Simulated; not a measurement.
# ZrH2: the effect of exact exchange

The system is ZrH2.

```xyz
3
Lattice="0.0000 2.4092 2.4092 2.4092 0.0000 2.4092 2.4092 2.4092 0.0000" Properties=species:S:1:pos:R:3 pbc="T T T"
Zr    0.0000    0.0000    0.0000
H     1.2046    1.2046    1.2046
H     3.6138    3.6138    3.6138
```

The cell is a database's computed one.

Alike in all runs:

```yaml
Program: an electronic-structure code
Task: single point
Functional: HSE06 form with a typed share of exact exchange
Potentials_or_basis: built-in PAW
Cutoff: "420 eV (not typed: the program's choice for these potentials)"
k_mesh: 5 × 5 × 5
Occupations: fermi-dirac, width 0.05 eV
Spin: no spin polarisation
```

**Question.** One run gave: pressure -5.0 GPa. Which exact exchange did it use?
A. 0.1
B. 0.15
C. 0.05
D. 0.25
E. 0.4

**Answer.** E.

| exact exchange | pressure (GPa) |
| --- | --- |
| 0.05 | -1.5 |
| 0.1 | -2.0 |
| 0.15 | -2.5 |
| 0.2 | -3.1 |
| 0.25 | -3.6 |
| 0.3 | -4.1 |
| 0.4 | -5.0 |
| 0.5 | -6.0 |

Caveats: all runs use coarse meshes; the PAW data sets come from PBE, with cores solved anew for the run's functional, which leaves a small shift of forces and pressure; the thresholds are loose for stress.

Time and hardware: 8 timed runs behind this (inputs of 3 atoms) took 6.5 to 8 s of wall time each (median 7.6 s), on 2 threads of Intel Xeon 6975P-C (Granite Rapids). Launch command: `dft run input.yaml --threads 2 --pin off --max-ram 5632MiB --backend cpu --events-out ev --progress --plain --runs-dir out`. The hosts were shared, and the program was a development build.
